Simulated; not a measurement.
Input and command of a calculation (plane waves; scalar-relativistic PAW potentials unless the input names others):

```yaml
crystal:
  lattice:
    - [3.0733627996, 0.0, 0.0]
    - [0.0, 3.0733627996, 0.0]
    - [0.8550998801, 0.0, 14.2516646689]
  atoms:
    - { symbol: Al, position: [0.0, 0.0, 0.0] }
    - { symbol: Al, position: [0.4980744079, 0.5, 0.3062044826] }
    - { symbol: Al, position: [0.0019255921, 0.0, 0.1937955174] }
    - { symbol: Al, position: [0.5, 0.5, 0.5] }
    - { symbol: Al, position: [-0.0019255921, 0.0, 0.8062044826] }
    - { symbol: Al, position: [0.5019255921, 0.5, 0.6937955174] }
    - { symbol: Ru, position: [0.5124099543, 0.5, 0.1057343813] }
    - { symbol: Ru, position: [-0.0124099543, 0.0, 0.3942656187] }
    - { symbol: Ru, position: [0.0124099543, 0.0, 0.6057343813] }
    - { symbol: Ru, position: [0.4875900457, 0.5, 0.8942656187] }
basis:
  ecutwfc: 420
kpoints:
  mp_grid: { grid: [12, 12, 4] }
hamiltonian:
  xc: pbesol
scf:
  occupations: { method: gaussian, width: 0.1 }
  convergence: { dr2_threshold: 1.0e-16 }
  max_iter: 60
output:
  forces: true
  eigenvalues: true
  stress: true
```

```bash
dft run input.yaml --threads 1 --pin off --max-ram 2560MiB --backend cpu --events-out ev --progress --plain --runs-dir out
```

Abridged log:
```
Pseudopotentials: kind: paw
Pseudopotential: Al, paw, valence charge 3, recommended cutoff 420 eV (normal)
Pseudopotential: Ru, paw, valence charge 16, recommended cutoff 420 eV (normal)
Functional definition: PBEsol
Crystal: 10 atoms, lattice volume = 134.615 Å³
Basis set: ecut = 420 eV, 2643 PW (Γ), exchange–correlation on 48×48×192 points (8 copies of the dense FFT grid, shifted against one another)
Bands: 51, of which v1, the nominal top of the filled ones, is band 41 counted from 1 (40 counted from 0)
Symmetry: 8 space group operations
Space group: C2/m (ITA 12), of the structure as read, at distance tolerance 5.1e-5 Å
k-points: 182 of 576
Initial density: superposition of atomic densities (neutral atoms: chi_scale 0, normalization atom), corrected by the library's trained network
Initial wavefunctions: pseudopotential atomic-orbital guess
Functional: x = pbesol(κ = 0.804, μ = 0.12345679), c = pbesol(β = 0.046)
SCF iter   1: F=—  HF=-26419.838817 eV  |F-HF|=—  |Δ(HF+E_count)|=         —  Δρ=4.41e-3  dr2=5.30e-2  ethr=1.77e-3  ⟨swp⟩=7.1  Hψ=35993  notcnv=0  defer=79
SCF iter   2: F=—  HF=-26419.832773 eV  |F-HF|=—  |Δ(HF+E_count)|=   6.04e-3  Δρ=2.30e-3  dr2=1.86e-2  ethr=6.47e-5  ⟨swp⟩=1.0  Hψ=10744  notcnv=0  defer=118
SCF iter   3: F=—  HF=-26419.829817 eV  |F-HF|=—  |Δ(HF+E_count)|=   2.96e-3  Δρ=4.13e-4  dr2=4.94e-4  ethr=2.26e-5  ⟨swp⟩=2.0  Hψ=11745  notcnv=0  defer=118
SCF iter   4: F=—  HF=-26419.829719 eV  |F-HF|=—  |Δ(HF+E_count)|=   9.85e-5  Δρ=1.19e-4  dr2=3.77e-5  ethr=6.03e-7  ⟨swp⟩=2.1  Hψ=13724  notcnv=0  defer=118
SCF iter   5: F=—  HF=-26419.829704 eV  |F-HF|=—  |Δ(HF+E_count)|=   1.48e-5  Δρ=2.93e-5  dr2=1.63e-6  ethr=4.59e-8  ⟨swp⟩=2.1  Hψ=14868  notcnv=0  defer=118
SCF iter   6: F=—  HF=-26419.829703 eV  |F-HF|=—  |Δ(HF+E_count)|=   7.88e-7  Δρ=5.58e-6  dr2=3.77e-8  ethr=1.99e-9  ⟨swp⟩=2.0  Hψ=13116  notcnv=0  defer=118
SCF iter   7: F=—  HF=-26419.829703 eV  |F-HF|=—  |Δ(HF+E_count)|=   1.26e-8  Δρ=9.65e-7  dr2=9.67e-10  ethr=4.60e-11  ⟨swp⟩=2.1  Hψ=13109  notcnv=0  defer=118
SCF iter   8: F=—  HF=-26419.829703 eV  |F-HF|=—  |Δ(HF+E_count)|=  2.26e-10  Δρ=2.33e-7  dr2=5.71e-11  ethr=1.18e-12  ⟨swp⟩=2.5  Hψ=14680  notcnv=0  defer=118
SCF iter   9: F=—  HF=-26419.829703 eV  |F-HF|=—  |Δ(HF+E_count)|=  1.09e-11  Δρ=5.33e-8  dr2=2.34e-12  ethr=6.96e-14 (applied; sched 1.00e-12)  ⟨swp⟩=2.4  Hψ=15482  notcnv=0  defer=701
SCF iter  10: F=—  HF=-26419.829703 eV  |F-HF|=—  |Δ(HF+E_count)|=  3.64e-12  Δρ=1.07e-8  dr2=1.75e-13  ethr=2.86e-15 (applied; sched 1.00e-12)  ⟨swp⟩=2.5  Hψ=15824  notcnv=0  defer=813
SCF iter  11: F=—  HF=-26419.829703 eV  |F-HF|=—  |Δ(HF+E_count)|=    0.00e0  Δρ=2.57e-9  dr2=5.58e-15  ethr=2.14e-16 (applied; sched 1.00e-12)  ⟨swp⟩=2.2  Hψ=13230  notcnv=0  defer=813
SCF iter  12: F=—  HF=-26419.829703 eV  |F-HF|=—  |Δ(HF+E_count)|=  3.64e-12  Δρ=4.76e-10  dr2=2.45e-16  ethr=6.81e-18 (applied; sched 1.00e-12)  ⟨swp⟩=2.2  Hψ=15438  notcnv=0  defer=813
SCF iter  13: F=-26419.829703 eV  HF=-26419.829703 eV  |F-HF|=0.00e0  |Δ(HF+E_count)|=  3.64e-12  Δρ=7.73e-11  dr2=8.25e-18  ethr=1.00e-12  ⟨swp⟩=8.1  Hψ=25118  notcnv=0
SCF 1 converged in 13 iterations: F = -26419.829703 eV  dr2 = 8.25e-18
SCF converged after 13 iterations
Free energy (F): -26419.829703 eV
Harris-Foulkes:  -26419.829703 eV  (|F-HF|=0.00e0)
Internal energy: -26419.811103 eV  (E = F + TS)
E sigma→0 (E₀):  -26419.820403 eV
Entropy (-TS):   -0.018600 eV (-1.860 meV/atom)
Fermi energy:    14.744507 eV
--- Forces (eV/Å), atoms counted from 1 ---
  atom   1  Al     0.00000000     0.00000000     0.00000000
  atom   2  Al     0.00567555     0.00000000     0.00037064
  atom   3  Al    -0.00567555     0.00000000    -0.00037064
  atom   4  Al     0.00000000     0.00000000     0.00000000
  atom   5  Al     0.00567555     0.00000000     0.00037064
  atom   6  Al    -0.00567555     0.00000000    -0.00037064
  atom   7  Ru     0.00140622     0.00000000     0.00111506
  atom   8  Ru    -0.00140622     0.00000000    -0.00111506
  atom   9  Ru     0.00140622     0.00000000     0.00111506
  atom  10  Ru    -0.00140622     0.00000000    -0.00111506
--- Stress (GPa, compression-positive) ---
        0.186714       0.000000      -7.389640
        0.000000       0.816518       0.000000
       -7.389640       0.000000       0.699530
  P = ⅓ Tr σ = 0.5676 GPa (5.676 kbar)
```

One setting here is needlessly strict: a threshold far tighter than needed (scf.convergence.dr2_threshold: not typed → 1e-16). It leaves the result as it was and can only cost iterations: the run converged in 13 SCF iterations with an energy at zero smearing within 0.01 meV/atom of the reference's, pressure 0.57 GPa, largest force 0.006 eV/Å, no gap on the mesh. A reference run on usual settings, whose relaxation ended at this geometry, converged, and the end of its own relaxation has pressure 0.57 GPa, largest force 0.006 eV/Å, no gap on the mesh (its cell was held, or driven to that pressure on purpose).

The run took 87 s on 1 thread of Intel(R) Xeon(R) Platinum 8259CL CPU @ 2.50GHz (Skylake/Cascade Lake), on a shared host, peak memory 1 GiB.